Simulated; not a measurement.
**SnS under changes of volume**

One of the cells (24.389 Å³/atom); the others are scaled copies at fixed shape and fractional positions:

```
Sn S
1.0
     0.00000    2.90000    2.90000
     2.90000    0.00000    2.90000
     2.90000    2.90000    0.00000
Sn S
1 1
Cartesian
  2.9000 2.9000 2.9000
  0.0000 0.0000 0.0000
```

Measurements of this composition are mostly on another form, of space group No. 62.

* Program: an electronic-structure code
* Functional: PBEsol
* Potentials or basis: built-in PAW
* Cutoff: 420 eV (not typed: the program's choice for these potentials)
* k mesh: 8 × 8 × 8
* Occupations: fermi-dirac, width 0.05 eV
* Spin: no spin polarisation

```csv
volume (Å³/atom),energy over the lowest point (meV/atom),pressure (GPa),gap on the mesh (eV)
22.926,3.86,2.0,0.73
23.413,0.00,0.6,0.71
23.901,0.18,-0.7,0.68
24.389,4.00,-1.8,0.66
24.877,?,?,?
25.365,21.16,-3.8,0.53
25.852,33.88,-4.6,0.45
```

Problem. What does the run at 24.877 Å³/atom give?

Solution. Energy over the lowest point 11.10 meV/atom; pressure -2.8 GPa; gap on the mesh 0.62 eV.

Worked out: A Birch-Murnaghan fit of order 3 (a polynomial in V^(-2/3)) to the other rows has its minimum at 23.63 Å³/atom with B0 = V·E''(V) = 61 GPa and B' = 4.0. It gives 11.10 meV/atom at 24.877 Å³/atom, against the run's 11.10, and -dE/dV = -2.8 GPa, against -2.8. A parabola through the other rows of the gap, of slope -3.05 eV per unit of ln V there, gives 0.60 eV, against the run's 0.62.

Energies are extrapolated to zero smearing.

Caveats: spin-orbit coupling is left out, which moves the levels of the heavy elements; the PAW data sets come from PBE, with cores solved anew for the run's functional, which leaves a small shift of forces and pressure.

A mesh can miss the band edges.

Timing: 7 timed runs behind this (PBEsol single point; inputs of 2 atoms) took 1.4 to 2 s of wall time each (median 1.9 s), on one thread of Intel Xeon at 2.3 GHz. Launch command: `dft run input.yaml --threads 1 --pin off --max-ram 3584MiB --backend cpu --events-out ev --progress --plain --runs-dir out`. The hosts were shared, so the times are rough. The program was a development build.
